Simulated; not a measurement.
Debugging a calculation of Ge₂Sb₂Te₅

The input below was meant for crystalline Ge₂Sb₂Te₅, with PBE, plane waves and PAW.

```yaml
crystal:
  lattice:
    - [6.839136, -3.066006, 0.0]
    - [6.839136, 3.066006, 0.0]
    - [-6.830977, 0.0, 6.847609]
  atoms:
    - { symbol: Ge, position: [0.497343, 0.497343, 0.011044] }
    - { symbol: Ge, position: [0.284287, 0.284287, 0.18783] }
    - { symbol: Sb, position: [0.11187, 0.11187, 0.417352] }
    - { symbol: Sb, position: [0.901708, 0.901708, 0.587873] }
    - { symbol: Te, position: [0.399959, 0.399959, 0.597118] }
    - { symbol: Te, position: [0.206519, 0.206519, 0.809803] }
    - { symbol: Te, position: [0.008324, 0.008324, 0.006435] }
    - { symbol: Te, position: [0.795288, 0.795288, 0.196112] }
    - { symbol: Te, position: [0.594702, 0.594702, 0.386433] }
basis:
  ecutwfc: 420
kpoints:
  mp_grid: { grid: [8, 8, 6] }
hamiltonian:
  xc: pbe
scf:
  occupations: { method: gaussian, width: 0.01 }
  n_extra_bands: 0
output:
  forces: true
  stress: true
  eigenvalues: true
```

Command:

```bash
dft run input.yaml --threads 2 --pin off --max-ram 5120MiB --backend cpu --events-out ev --progress --plain --runs-dir out
```

The program printed:

```text
Error: inconsistent input (scf.n_extra_bands, scf.occupations.method): n_bands = 69 leaves no empty band above the 69 bands per channel that the deck's 138 electrons occupy, and the occupations search for the Fermi level (a smearing at a finite width, or tetrahedra): a level found among occupied bands alone can fill a metal as an insulator …
```

Question: What is wrong, and how is it cured?

Answer: The fault is no empty bands beside a smearing. A smearing spreads electrons over states above the Fermi level, and these must be among the bands solved. The cure is more bands.

Mended input, as a difference:

```diff
 scf:
-  n_extra_bands: 0
```

With the mended input the run converges and gives a pressure of -0.07 GPa, a largest force of 0.153 eV/Å, a gap on the mesh of 0.05 eV.

The mended run took 5.1 min on 2 threads of Intel(R) Xeon(R) Processor @ 2.50GHz (Skylake/Cascade Lake) (shared host), peak memory 1.9 GiB.